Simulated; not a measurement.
CaGe2Pd2:

```
Pd Ge Ca
1.0
    -2.15458    2.15458    5.05605
     2.15458   -2.15458    5.05605
     2.15458    2.15458   -5.05605
Pd Ge Ca
2 2 1
Direct
  0.25000 0.75000 0.50000
  0.75000 0.25000 0.50000
  0.62379 0.62379 0.00000
  0.37621 0.37621 0.00000
  0.00000 0.00000 0.00000
```

The cell is a database's computed one.

```yaml
Program: an electronic-structure code
Task: relaxation of cell and atoms
Functional: PBEsol
Potentials_or_basis: built-in PAW
Cutoff: "420 eV (not typed: the program's choice for these potentials)"
k_mesh: 9 × 9 × 9
Occupations: fermi-dirac, width 0.05 eV
Spin: no spin polarisation
```

At the start: volume 18.78 Å³/atom.

**Question.** How do energy, volume and symmetry change on relaxing?

**Answer.** It ends after 5 steps and the volume is 18.38 Å³/atom (-2.1 %); space group I4/mmm (No. 139, to 0.05 Å).

The path:
| step | energy change (eV) | largest force (eV/Å) | volume (Å³) |
| --- | --- | --- | --- |
| 1 | 0.0000 | 0.1425 | 93.89 |
| 2 | -0.0142 | 0.0457 | 91.69 |
| 3 | -0.0149 | 0.0151 | 91.90 |
| 4 | -0.0151 | 0.0023 | 91.88 |
| 5 | -0.0147 | 0.0022 | 91.88 |

Final structure:
```cif
data_structure
_symmetry_space_group_name_H-M 'P 1'
_symmetry_Int_Tables_number 1
_cell_length_a 5.8986
_cell_length_b 5.8986
_cell_length_c 5.8986
_cell_angle_alpha 137.710
_cell_angle_beta 137.710
_cell_angle_gamma 61.347
_cell_volume 91.88
loop_
_atom_site_label
_atom_site_type_symbol
_atom_site_fract_x
_atom_site_fract_y
_atom_site_fract_z
_atom_site_occupancy
Pd1 Pd 0.25000 0.75000 0.50000 1
Pd2 Pd 0.75000 0.25000 0.50000 1
Ge1 Ge 0.62295 0.62295 0.00000 1
Ge2 Ge 0.37705 0.37705 0.00000 1
Ca1 Ca 0.00000 0.00000 0.00000 1
```

Caveat: the plane-wave basis is chosen anew once the cell has moved, so the energies of steps on either side of that aren't comparable; the PAW data sets come from PBE, with cores solved anew for the run's functional, which leaves a small shift of forces and pressure.

A run of the PBEsol cell relaxation behind this (5 atoms in its input) took 79 s of wall time on one thread of Intel Xeon at 2.3 GHz, with a peak memory of 0.59 GiB. Launch command: `dft run input.yaml --threads 1 --pin off --max-ram 3584MiB --backend cpu --events-out ev --progress --plain --runs-dir out`. The host was shared, and the program was a development build.
